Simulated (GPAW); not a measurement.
**BN in GPAW: the effect of target pressure**

Crystal: BN.

```xyz
4
Lattice="2.5539 0.0000 0.0000 -1.2770 2.2118 0.0000 0.0000 0.0000 4.2269" Properties=species:S:1:pos:R:3 pbc="T T T"
N     0.0000    1.4745    0.5295
N     1.2770    0.7373    2.6430
B     0.0000    1.4745    2.1123
B     1.2770    0.7373    4.2257
```

Measurements of this composition are mostly on another form, of space group No. 194.

Alike in all runs:

- Program: GPAW 26.7.0
- Task: relaxation of cell and atoms
- Functional: PBEsol
- Potentials or basis: PAW data sets generated in the run's folder for this functional
- Cutoff: 800 eV
- Basis: pw
- k mesh: 9 × 9 × 5
- Occupations: fermi-dirac, width 0.05 eV
- Spin: no spin polarisation

Each run relaxes the cell or the atoms first.

```tsv
target pressure	target pressure	relaxed volume (Å³/atom)	gap on the mesh (eV)
0 GPa	-	5.86	4.96
2 GPa	2 GPa	5.83	4.94
5 GPa	5 GPa	5.78	4.92
10 GPa	10 GPa	5.72	4.90
20 GPa	20 GPa	5.59	4.84
30 GPa	30 GPa	?	?
```

Task: What does the run with target pressure 30 GPa give?

Result: Relaxed volume 5.47 Å³/atom; gap on the mesh 4.79 eV.

Worked out: In Murnaghan's law V^(-B') rises as a straight line in P. The other rows fit best with B' = 5.5, V0 = 5.86 Å³/atom and B0 = 373 GPa, which gives 5.48 Å³/atom at 30 GPa, against the run's 5.47. A straight line through the other rows of the gap on the mesh, of slope -0.00574 eV per GPa, extrapolates to 4.78 eV, against the run's 4.79.

Caveats: the real-space grid changes only in steps as the cell moves; an odd mesh through Γ misses points on the zone boundary, where band edges often lie.

Runs at the PBE level aren't shown here.

Timing: 6 timed runs behind this (PBEsol cell relaxation; inputs of 4 atoms) needed 2.3 to 3.4 min of wall time each (median 3.1 min), on one thread of Intel Xeon at 2.5 GHz (Skylake/Cascade Lake). The hosts were shared with other jobs.
